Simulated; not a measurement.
# Cs2AgBiBr6: experiment and calculation

**The experiment to reproduce.**

“Highly ordered lead-free double perovskite halides by design”, 2020, arxiv:2006.15818 quotes, for a powder of Cs2AgBiBr6: lattice constant a 11.25 Å; band gap 2.12 eV (indirect) at 300 K.

The runs below are set against these values where they give the same quantity.

All numbers below come from DFT PBE, scalar-relativistic, plane waves, PAW.

Settings: cutoff 420 eV, Γ-centred mesh 4×4×4 on the computed 10-atom cell, Gaussian smearing of 0.02 eV; no spin polarisation.

Relaxed structure, symmetry kept:

```cif
data_structure
_symmetry_space_group_name_H-M 'Fm-3m'
_symmetry_Int_Tables_number 225
_cell_length_a 11.4840
_cell_length_b 11.4840
_cell_length_c 11.4840
_cell_angle_alpha 90.000
_cell_angle_beta 90.000
_cell_angle_gamma 90.000
_cell_volume 1514.54
loop_
_atom_site_label
_atom_site_type_symbol
_atom_site_symmetry_multiplicity
_atom_site_Wyckoff_symbol
_atom_site_fract_x
_atom_site_fract_y
_atom_site_fract_z
_atom_site_occupancy
Cs1 Cs 8 c 0.25000 0.75000 0.75000 1
Ag1 Ag 4 b 0.50000 0.00000 0.00000 1
Bi1 Bi 4 a 0.00000 0.00000 0.00000 1
Br1 Br 24 e 0.50000 0.75131 0.00000 1
```

```json
{"Space group": "Fm-3m (No. 225)", "Volume per atom": "255.5 bohr³", "Formation energy from the elements' standard states (Br, Hg as crystals; uncorrected)": "-1.146 eV/atom", "Kohn–Sham band gap": "1.33 eV, indirect from X to L", "Löwdin character of the top 1 eV of the valence band": "Br 4p 72 %, Ag 4d 21 %", "Löwdin character of the lowest 1 eV of the conduction band": "Bi 6p 48 %, Ag 5s 20 %, Br 4p 19 %, Br 4s 7 %, unprojected 5 %", "Electron masses at the edge by Cartesian direction of the standard setting (m_e; degenerate bands sorted by energy; no spin-orbit coupling)": "x: 0.28; y: 0.28; z: 0.28", "Hole masses at the edge by Cartesian direction of the standard setting (m_e; degenerate bands sorted by energy; no spin-orbit coupling)": "x: 0.21; y: 0.82; z: 0.82", "Bulk modulus": "20.5 GPa", "Its pressure derivative": "6.0", "Bader charges (e)": "Cs (2 in the cell) 0.87, Ag (1 in the cell) 0.51, Bi (1 in the cell) 1.39, Br (6 in the cell) -0.61"}
```

Spin-orbit coupling is left out, which matters for the bands of heavy elements.

Against the measured lattice constant a of Cs2AgBiBr6, 11.25 Å (powder; quoted in the paper above), the calculated 11.484 Å is off by +2.1 %. 2 values of this kind are on record (11.25 to 11.2695 Å); this one was drawn at random. The calculation is for 0 K without zero-point motion. A measured band gap of Cs2AgBiBr6 is 2.12 eV (indirect; 300 K; the paper above); the calculated 1.33 eV misses it by -0.79 eV. 2 values of this kind are on record (2.1 to 2.12 eV); this one was drawn at random. Kohn–Sham gaps of semilocal functionals fall short of measured ones as a rule; spin-orbit coupling, left out here, would usually lower the calculated gap of a compound with heavy elements.

Cost: 12 of the runs behind this took 4.6 to 71 s of wall time each (median 13 s), on 1 to 2 threads of Arm Neoverse V2 or virtual AMD Turin (Zen 5), where recorded. For example: PBE relaxation (4 runs), 13 to 14 s each on 2 threads; PBE cell relaxation, 30 s on 2 threads; PBE single point, 71 s on 2 threads. Launch command of the longest: `dft run input.yaml --threads 2 --pin off --max-ram 5120MiB --backend cpu --events-out ev --progress --plain --runs-dir out`. The times give a sense of scale, and aren't a controlled comparison. Some hosts were shared with other jobs. The program was a development build.
